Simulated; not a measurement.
**Deforming BeSe**

```xyz
2
Lattice="0.0000 2.5350 2.5350 2.5350 0.0000 2.5350 2.5350 2.5350 0.0000" Properties=species:S:1:pos:R:3 pbc="T T T"
Be    0.0000    0.0000    0.0000
Se    3.8025    3.8025    3.8025
```

Atoms are numbered in the order listed.

Conventional cell: a = 5.070 Å, b = 5.070 Å, c = 5.070 Å, α = 90.00°, β = 90.00°, γ = 90.00°. Be (atom 1) is surrounded by 4 Se at 2.20 Å. Se (atom 2) has 4 Be at 2.20 Å as nearest neighbours.

The cell is COD entry 9008837, as deposited and not checked against the literature; nothing was relaxed. It differs from other determinations.

Method: DFT, LDA, all-electron LAPW, scalar-relativistic.

Settings: a Γ-centred 10×10×10 k mesh, Fermi–Dirac smearing of 0.02 eV, basis error target 1 meV/atom, no spin polarisation.

The unchanged cell is at 0.58 GPa.

Semilocal functionals give too small gaps.

x, y and z are the Cartesian axes of the cell as listed; fractional coordinates follow a strain, and an engineering shear is twice the off-diagonal strain component.

Problem. One change gave: energy change +6 meV/atom; stress change (xx, yy, zz, yz, xz, xy) 0.14, 0.14, 0.14, 1.83, 1.83, 1.83 GPa, compression positive; change of the force on Se2 (-0.120, -0.120, -0.120) eV/Å; gap on the k mesh 2.39 → 2.31 eV. Which change was it?
A. equal xy, yz and zx engineering shear strains of +1 %
B. equal xy, yz and zx engineering shear strains of +2 %
C. equal xy, yz and zx engineering shear strains of -2 %
D. equal xy, yz and zx engineering shear strains of -1 %

Solution. C. For equal xy, yz and zx engineering shear strains of -1 %: energy change +1 meV/atom; stress change (xx, yy, zz, yz, xz, xy) 0.03, 0.03, 0.03, 0.90, 0.90, 0.90 GPa, compression positive; change of the force on Be1 (0.056, 0.056, 0.056) eV/Å; gap on the k mesh 2.39 → 2.35 eV. For equal xy, yz and zx engineering shear strains of +1 %: energy change +1 meV/atom; stress change (xx, yy, zz, yz, xz, xy) 0.03, 0.03, 0.03, -0.86, -0.86, -0.86 GPa, compression positive; change of the force on Se2 (0.049, 0.049, 0.049) eV/Å; gap on the k mesh 2.39 → 2.36 eV. For equal xy, yz and zx engineering shear strains of +2 %: energy change +5 meV/atom; stress change (xx, yy, zz, yz, xz, xy) 0.14, 0.14, 0.14, -1.69, -1.69, -1.69 GPa, compression positive; change of the force on Se2 (0.090, 0.090, 0.090) eV/Å; gap on the k mesh 2.39 → 2.33 eV.

Timing: 5 timed runs behind this (inputs of 2 atoms) took 8.5 to 20 s of wall time each (median 18 s), on one thread of Arm Neoverse V2 or Intel Xeon Platinum 8488C (Sapphire Rapids). Launch command: `dft run input.yaml --threads 1 --pin off --max-ram 3072MiB --backend cpu --events-out ev --progress --plain --runs-dir out`. The hosts were shared, so the times are rough. The program was a development build.
